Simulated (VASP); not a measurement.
Wanted: the native input for a VASP 6.6.1 run.

| Quantity | Value |
| --- | --- |
| Task | single point |
| Functional | PBEsol |
| Potentials or basis | VASP PAW PBE potentials, release 64 (Ca_sv, F) |
| Cutoff | 520 eV |
| k mesh | 8 × 8 × 8 |
| Occupations | gaussian, width 0.05 eV |
| Spin | no spin polarisation |
| Dipole correction | no |
| Further INCAR settings | ALGO = Normal; EDIFF = 1e-07; NBANDS = 19 |

The structure of CaF2 lies in POSCAR:

```
CaF2
1.0
    0.0000000000      2.5127500000      2.7312500000
    2.5127500000      0.0000000000      2.7312500000
    2.5127500000      2.5127500000      0.0000000000
Ca F
1 2
Direct
    0.0000000000      0.0000000000      0.0000000000
    0.2500000000      0.2500000000      0.2500000000
    0.7500000000      0.7500000000      0.7500000000
```

The cell isn't the ideal one: strain -0.080 along x and y, +0.000 along z, atoms carried along.

The input as run:

INCAR

```
ALGO     = Normal         # electronic algorithm
EDIFF    = 1E-7           # SCF threshold, eV
ENCUT    = 520            # plane-wave cutoff, eV
GGA      = PS             # functional
ISIF     = 2              # what is computed and relaxed
ISMEAR   = 0              # smearing method
LASPH    = T              # aspherical terms in the spheres
LCHARG   = F              # write CHGCAR
LREAL    = F              # projectors in reciprocal space
LWAVE    = F              # write WAVECAR
NBANDS   = 19             # bands
NELM     = 100            # most SCF steps
PREC     = Accurate       # precision mode
SIGMA    = 0.05           # smearing width, eV
```

KPOINTS

```
k-points
0
Gamma
  8 8 8
```

Potentials or basis: VASP PAW PBE potentials, release 64 (Ca_sv, F).

The run is started by

```bash
$ cat potpaw_PBE.64/Ca_sv/POTCAR potpaw_PBE.64/F/POTCAR > POTCAR
$ mpirun -np 1 vasp_std > vasp.out
```

Results of the run:

The pressure is 18.0 GPa and the band gap on the k mesh is 7.62 eV, indirect (least direct gap 7.89 eV).

Caveat: so large a pressure means that the cell lies far from this level's equilibrium, or that cutoff or potentials fall short; the potentials were made for another functional, which shifts forces and pressure.

Run time: 22 s on 1 thread of Intel(R) Xeon(R) Platinum 8488C (Sapphire Rapids), on a shared host, peak memory 0.17 GiB.
